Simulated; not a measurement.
**YbCu4Au**

Method: r²SCAN, scalar-relativistic; no spin polarisation; PAW, 500 eV, 8×8×8 k-mesh, Gaussian smearing of 0.05 eV. The datasets are the program's generated set soft_2.

```
Au Cu Yb
1.0
     0.00000    3.52238    3.52238
     3.52238    0.00000    3.52238
     3.52238    3.52238    0.00000
Au Cu Yb
1 4 1
Direct
  0.25000 0.25000 0.25000
  0.62431 0.12706 0.62431
  0.62431 0.62431 0.12706
  0.62431 0.62431 0.62431
  0.12706 0.62431 0.62431
  0.00000 0.00000 0.00000
```

The chain of runs began from a structure of the Materials Project database, expanded in volume; all values here are this work's own. Such entries can be computed or ordered models and not known phases.

The cell above was scaled in volume, and the atoms were relaxed at each volume within its symmetry. Energies are counted from the cell above.

Cell and atoms are those of this level's equilibrium.

```
V (Å³/atom)  ΔE (meV/atom)  P from the stress (GPa)
     13.985           9.56                     5.49
     14.276           2.29                     2.59
     14.568           0.00                     0.03
     14.859           2.12                    -2.24
     15.150           8.08                    -4.23
     15.587          23.21                    -6.78
```

**Question.** Do the energies and the pressures agree? Compare −ΔE/ΔV between neighbouring points (1 meV/Å³ = 0.1602 GPa) with the mean of their pressures.

**Answer.** 
| interval (Å³/atom) | −ΔE/ΔV (GPa) | mean P (GPa) |
| --- | --- | --- |
| 13.98 to 14.28 | 4.0 | 4.0 |
| 14.28 to 14.57 | 1.3 | 1.3 |
| 14.57 to 14.86 | -1.2 | -1.1 |
| 14.86 to 15.15 | -3.3 | -3.2 |
| 15.15 to 15.59 | -5.5 | -5.5 |
They differ by 0.06 GPa at most.

**Question.** What do the two routes give for V0, B0 and B0′?

**Answer.** A third-order Birch–Murnaghan fit of the energies: V0 = 14.57 Å³/atom, B0 = 121 GPa, B0′ = 5.5. A polynomial of P in ln V, with B = −dP/d ln V at P = 0: V0 = 14.57 Å³/atom, B0 = 120 GPa, B0′ = 5.2.

B0·V0 = 120.5 GPa × 14.57 Å³ = 10.96 eV/atom sets the scale: near the minimum ΔE ≈ ½ B0 V0 x², with x = V/V0 − 1, and a pressure of 1.2 GPa squeezes the volume by about 1 %. At the ends of the curve: x = −4.0 % predicts 8.7 meV/atom and the run gives 9.6; x = +7.0 % predicts 26.9 meV/atom and the run gives 23.2. The curve is steeper than the parabola on the compressed side and flatter on the expanded side: the bulk modulus rises with pressure.

Without a U the 4f levels of Yb lie too near the Fermi level, so their share of the states there, and what hangs on it, is overstated. These numbers lack spin–orbit coupling. Spin polarisation wasn't allowed in this run, so with an open shell this may not be the ground state. The run is a metal.

Wall time of the runs with 6 atoms in the input, where recorded: r2SCAN relaxation (5 runs), 10 to 14 s each; r2SCAN single point, 28 s. They ran on 4 threads of AMD EPYC 9R45 (Zen 5). Launch command: `dft run input.yaml --threads 4 --pin off --max-ram 7168MiB --backend cpu --events-out ev --progress --plain --runs-dir out`. This isn't a like-for-like benchmark. The hosts were shared, so the times are rough. The program was a development build.
